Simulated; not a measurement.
**SCF settings and convergence: YbN**

System: YbN, a measured crystal structure (space group Fm-3m); the cell holds 2 atoms. Source: COD entry 9008771; it may be a high-temperature, high-pressure or metastable form.

```yaml
crystal:
  lattice:
    - [0.00000, 2.39260, 2.39260]
    - [2.39260, 0.00000, 2.39260]
    - [2.39260, 2.39260, 0.00000]
  atoms:
    - { symbol: Yb, position: [0.00000, 0.00000, 0.00000] }
    - { symbol: N, position: [0.50000, 0.50000, 0.50000] }
```

Site labels below count the atoms in this order, from 1.

Computed with an electronic-structure code, DFT, PBE, PAW, plane waves, scalar-relativistic.

```yaml
plane_wave_cutoff: 420 eV
k_point_mesh: 7×7×7 (Γ-centred)
occupations: Fermi–Dirac smearing, 0.03 eV
valence_electrons: 29
spin: off
```

The starting density is a sum of atomic densities corrected by a trained network, so it is already close to self-consistency.

Spin–orbit coupling is left out, so orbital moments of the f shell are missing. A semilocal functional without U tends to delocalise d and f electrons. Spin is off, though the compound may be magnetic.

Command:
```sh
dft run input.yaml --threads 2 --pin off --max-ram 5120MiB --backend cpu --events-out ev --progress --plain --runs-dir out
```

Machine: 2 threads of Arm Neoverse V1, on a shared host.

One run per row. The search for lower states is off throughout, and rows that name a mixer don't switch to direct minimisation unless they say so. “A, then B” is a new run with the settings A changed by B. Counts include iterations that the program adds to test a close or to solve more bands, and some failed runs stop two short of their limit.

```tsv
settings	iteration limit	outcome	wall time (s)	result against the default run
default SCF settings	default	converged in 7 iterations	1.2	reference
cutoff in an unknown unit	default	input refused	0.02	YAML parse error: error: line 13 column 12: unknown unit factor `ev/atom` [...]
direct minimisation	150	converged in 5 iterations	1.2	the same free energy
Broyden, β 0.5, history 8, no preconditioner	100	converged in 10 iterations	0.64	the same free energy
fixed occupations	100	input refused	0.06	inconsistent input (scf.occupations.method, magnetization): a σ = 0 step fill (method: fixed, [...]
fixed occupations, then Fermi–Dirac smearing of 0.1 eV	100	converged in 7 iterations	0.59	free energy shifted by -26.8 meV/atom, zero-width estimate shifted by +3.5 meV/atom, pressure 1.5 GPa against 1.1
density-residual threshold 1e-3 eV	default	converged in 6 iterations	0.58	the same free energy, the program's other tests kept it going past the loose threshold
Gaussian smearing, width 0.15 eV	100	converged in 7 iterations	0.59	free energy shifted by -6.0 meV/atom, zero-width estimate shifted by +0.4 meV/atom, pressure 1.2 GPa against 1.1
linear mixing, β 0.4, Kerker	100	not converged after 100 iterations	7.6	cycles
linear mixing, β 0.4, Kerker, then mixing history raised to 8	100	converged in 13 iterations	0.75	the same free energy
linear mixing, β 0.4, Kerker, then β lowered to 0.1	100	converged in 52 iterations	1.4	the same free energy
linear mixing, β 0.4, Kerker, then a switch to direct minimisation allowed after 20 iterations, with a limit of 100	100	converged in 26 iterations	3.9	the same free energy
linear mixing, β 0.4, Kerker, then preconditioner removed	100	not converged after 100 iterations	12	cycles
linear mixing, β 0.7, Kerker	100	not converged after 100 iterations	14	cycles
linear mixing, β 0.7, Kerker, then mixing history raised to 8	100	converged in 17 iterations	1.2	the same free energy
linear mixing, β 0.7, Kerker, then a switch to direct minimisation allowed after 20 iterations, with a limit of 100	100	converged in 29 iterations	6.8	the same free energy
linear mixing, β 0.7, Kerker, then preconditioner removed	100	not converged after 100 iterations	24	cycles
linear mixing, β 0.7, Kerker, then β lowered to 0.175	100	converged in 30 iterations	1	the same free energy
```

With the default settings (MSR1 mixing, preconditioner Kerker) the run converges, with no gap on the k-mesh. At the default threshold and band count the same state takes 5 iterations at best (“direct minimisation”) and 52 at worst (“linear mixing, β 0.4, Kerker, then β lowered to 0.1”). 6 of 18 runs gave no result.
